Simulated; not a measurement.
Predict the output of the script below (unnamed code's Python interface).

Contents of `ti5te4.yaml`:
```yaml
crystal:
  lattice:
    - [-5.082, 5.082, 1.886]
    - [5.082, -5.082, 1.886]
    - [5.082, 5.082, -1.886]
  atoms:
    - { symbol: Ti, position: [0.0, 0.0, 0.0] }
    - { symbol: Ti, position: [0.3752, 0.3144, 0.6896] }
    - { symbol: Ti, position: [0.3144, 0.6248, 0.9392] }
    - { symbol: Ti, position: [0.6248, 0.6856, 0.3104] }
    - { symbol: Ti, position: [0.6856, 0.3752, 0.0608] }
    - { symbol: Te, position: [0.2797, 0.0589, 0.3386] }
    - { symbol: Te, position: [0.0589, 0.7203, 0.7792] }
    - { symbol: Te, position: [0.7203, 0.9411, 0.6614] }
    - { symbol: Te, position: [0.9411, 0.2797, 0.2208] }
kpoints:
  mp_grid: { grid: [7, 7, 7] }
hamiltonian:
  xc: pbesol
scf:
  occupations: { method: fermi_dirac, width: 0.15 }
basis:
  ecutwfc: "470 eV"
output:
  stress: true
  eigenvalues: true
relax:
  f_tol: 0.01
```

`convert_ti5te4.py`:
```python
import dft as az

base = az.Calculation.from_yaml('ti5te4.yaml')
print(base.to_python())
```

```console
$ python convert_ti5te4.py
(
    az.Lattice.of(((-5.082, 5.082, 1.886), (5.082, -5.082, 1.886), (5.082, 5.082, -1.886)))
    .atom("Ti", (0.0, 0.0, 0.0))
    .atom("Ti", (0.3752, 0.3144, 0.6896))
    .atom("Ti", (0.3144, 0.6248, 0.9392))
    .atom("Ti", (0.6248, 0.6856, 0.3104))
    .atom("Ti", (0.6856, 0.3752, 0.0608))
    .atom("Te", (0.2797, 0.0589, 0.3386))
    .atom("Te", (0.0589, 0.7203, 0.7792))
    .atom("Te", (0.7203, 0.9411, 0.6614))
    .atom("Te", (0.9411, 0.2797, 0.2208))
    .calculation()
    .basis(cutoff=470.0)
    .kpoints(7, 7, 7)
    .functional("pbesol")
    .occupations(method="fermi_dirac", width=0.15)
    .relax(force_tolerance=0.01)
    .stress()
    .band_table(publish=True)
)
```

The input is only written out: it wasn't run, and its settings aren't tested.

The run behind this (9 atoms in its input) needed 0.7 s of wall time on one thread of Intel Xeon Platinum 8259CL (Skylake/Cascade Lake). The host was shared, so the time is rough. The program was a development build.
